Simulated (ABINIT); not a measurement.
The system is NbRu.

```
CELL_PARAMETERS angstrom
3.00000 0.00000 0.00000
0.00000 3.00000 0.00000
0.00000 0.00000 3.38000
ATOMIC_POSITIONS crystal
Ru 0.50000 0.50000 0.50000
Nb 0.00000 0.00000 0.00000
```

* Program: ABINIT 10.8.3 (patched build)
* Task: relaxation of cell and atoms
* Functional: r2SCAN
* Potentials or basis: JTH PAW PBE v2.0
* Cutoff: 517 eV
* k mesh: 6 × 6 × 6
* Occupations: fermi-dirac, width 0.05 eV
* Spin: no spin polarisation

At the start: pressure 10.1 GPa; volume 15.21 Å³/atom.

Task: Where does the relaxation end?

Result: Over 8 steps the energy falls by 18.7 meV/atom and the volume is 15.79 Å³/atom (+3.8 %); space group P4/mmm (No. 123, to 0.05 Å).

Step by step:
```tsv
step	energy change (eV)	largest force (eV/Å)	pressure (GPa)	volume (Å³)
1	0.0000	0.0000	10.07	30.42
2	-0.0349	0.0000	1.74	31.37
3	-0.0364	0.0000	0.02	31.58
4	-0.0366	0.0000	-0.18	31.60
5	-0.0373	0.0000	-0.46	31.64
6	-0.0374	0.0000	-0.24	31.61
7	-0.0375	0.0000	-0.05	31.59
8	-0.0375	0.0000	0.00	31.58
```

Final structure:
```
CELL_PARAMETERS angstrom
3.05544 0.00000 0.00000
0.00000 3.05544 0.00000
0.00000 0.00000 3.38276
ATOMIC_POSITIONS crystal
Ru 0.50000 0.50000 0.50000
Nb 0.00000 0.00000 0.00000
```

Caveat: the PAW data sets were made with another functional, which shifts forces and pressure a little.

The r2SCAN cell relaxation behind this (2 atoms in its input) needed 8.8 min (wall time) on one thread of Arm Neoverse V1. The command was `abinit run.abi > log 2>&1`. The host was shared with other jobs.
